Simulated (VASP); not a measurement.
# TaO2 under changes of volume

One of the cells (12.258 Å³/atom); the others are scaled copies at fixed shape and fractional positions:

```xyz
6
Lattice="5.0403 0.0000 0.0000 0.0000 5.0403 0.0000 0.0000 0.0000 2.8951" Properties=species:S:1:pos:R:3 pbc="T T T"
Ta    2.5202    2.5202    0.0000
Ta    0.0000    0.0000    1.4476
O     3.9580    3.9580    0.0000
O     1.0823    1.0823    0.0000
O     1.4379    3.6024    1.4476
O     3.6024    1.4379    1.4476
```

The cell comes from a database or a generator and needn't be the stable form of this composition.

```yaml
Program: VASP 6.6.1
Functional: PBEsol
Potentials_or_basis: VASP PAW PBE potentials, release 64 (Ta_pv, O)
Cutoff: 520 eV
k_mesh: 6 × 6 × 9
Occupations: fermi-dirac, width 0.05 eV
Spin: no spin polarisation
```

| volume (Å³/atom) | energy over the lowest point (meV/atom) | pressure (GPa) | largest force (eV/Å) |
| --- | --- | --- | --- |
| 11.297 | ? | ? | ? |
| 11.537 | 0.60 | 3.1 | 0.265 |
| 11.778 | 0.00 | -2.6 | 0.303 |
| 12.258 | 22.47 | -12.4 | 0.368 |
| 12.499 | 43.89 | -16.5 | 0.396 |
| 12.739 | 71.16 | -20.1 | 0.422 |

Question: What does the run at 11.297 Å³/atom give?

Answer: Energy over the lowest point 10.35 meV/atom; pressure 9.6 GPa; largest force 0.224 eV/Å.

Worked out: A Birch-Murnaghan fit of order 3 (a polynomial in V^(-2/3)) to the other rows has its minimum at 11.67 Å³/atom with B0 = V·E''(V) = 277 GPa and B' = 4.4 at fixed shape and positions, which overstates the stiffness. It gives 10.29 meV/atom at 11.297 Å³/atom, against the run's 10.35, and -dE/dV = 9.7 GPa, against 9.6.

Energies are extrapolated to zero smearing.

Caveats: the PAW data sets were made with another functional, which shifts forces and pressure a little.

Timing: 6 timed runs behind this (PBEsol equation of state; inputs of 6 atoms) needed 26 to 37 s of wall time each (median 31 s), on 2 MPI ranks of Intel Xeon 6975P-C (Granite Rapids). Launch command: `mpirun -np 2 vasp_std > vasp.out`. The hosts were shared with other jobs, which can slow a run.
